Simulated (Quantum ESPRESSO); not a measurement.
Set up this calculation in Quantum ESPRESSO 7.5, as the native input.

```yaml
Task: single point
Functional: PBEsol
Potentials_or_basis: GBRV 1.5 PBEsol
Cutoff: 612 eV
Density_cutoff: 4898 eV
k_mesh: 8 × 8 × 8
Occupations: fermi-dirac, width 0.05 eV
Spin: no spin polarisation
Mixing_beta: 0.5
Most_SCF_iterations: 120
SCF_threshold: 4e-10 Ry
```

HgS:

```
Hg S
1.0
     0.00000    2.92585    2.92585
     2.92585    0.00000    2.92585
     2.92585    2.92585    0.00000
Hg S
1 1
Direct
  0.00000 0.00000 0.00000
  0.75000 0.75000 0.75000
```

Measurements of this composition are mostly on another form, of space group No. 152.

One way to write it, as run:

pw.in

```
&CONTROL
  calculation = 'scf'
  prefix = 'pwscf'
  outdir = './tmp'
  pseudo_dir = './pseudo'
  tprnfor = .true.
  tstress = .true.
  disk_io = 'low'
/
&SYSTEM
  ibrav = 0
  nat = 2
  ntyp = 2
  ecutwfc = 45
  ecutrho = 360
  nbnd = 15
  occupations = 'smearing'
  smearing = 'fd'
  degauss = 0.00367493
/
&ELECTRONS
  conv_thr = 4d-10
  electron_maxstep = 120
  mixing_beta = 0.5
/
ATOMIC_SPECIES
Hg   200.5920 hg_pbesol_v1.uspp.F.UPF
S     32.0600 s_pbesol_v1.4.uspp.F.UPF
CELL_PARAMETERS angstrom
   0.0000000000    2.9258500000    2.9258500000
   2.9258500000    0.0000000000    2.9258500000
   2.9258500000    2.9258500000    0.0000000000
ATOMIC_POSITIONS crystal
Hg     0.0000000000    0.0000000000    0.0000000000
S      0.7500000000    0.7500000000    0.7500000000
K_POINTS automatic
8 8 8 0 0 0
```

pp_density.in

```
&INPUTPP
  prefix = 'pwscf'
  outdir = './tmp'
  filplot = 'density.dat'
  plot_num = 0
/
&PLOT
  nfile = 1
  filepp(1) = 'density.dat'
  iflag = 3
  output_format = 6
  fileout = 'density.cube'
/
```

pp_potential.in

```
&INPUTPP
  prefix = 'pwscf'
  outdir = './tmp'
  filplot = 'potential.dat'
  plot_num = 11
/
&PLOT
  nfile = 1
  filepp(1) = 'potential.dat'
  iflag = 3
  output_format = 6
  fileout = 'potential.cube'
/
```

Potentials or basis: GBRV 1.5 PBEsol.

Command:

```console
$ OMP_NUM_THREADS=1 mpirun -n 2 pw.x -nk 2 -in pw.in > pw.out
$ OMP_NUM_THREADS=1 mpirun -n 1 pp.x -in pp_density.in > pp_density.out
$ OMP_NUM_THREADS=1 mpirun -n 1 pp.x -in pp_potential.in > pp_potential.out
```

It gave:

* Pressure: 1.0 GPa
* Band gap on the k mesh: none (metal or under the smearing width)

Wall time 16 s on 2 MPI ranks on Arm Neoverse V1 (shared host), peak memory 0.24 GiB a rank.
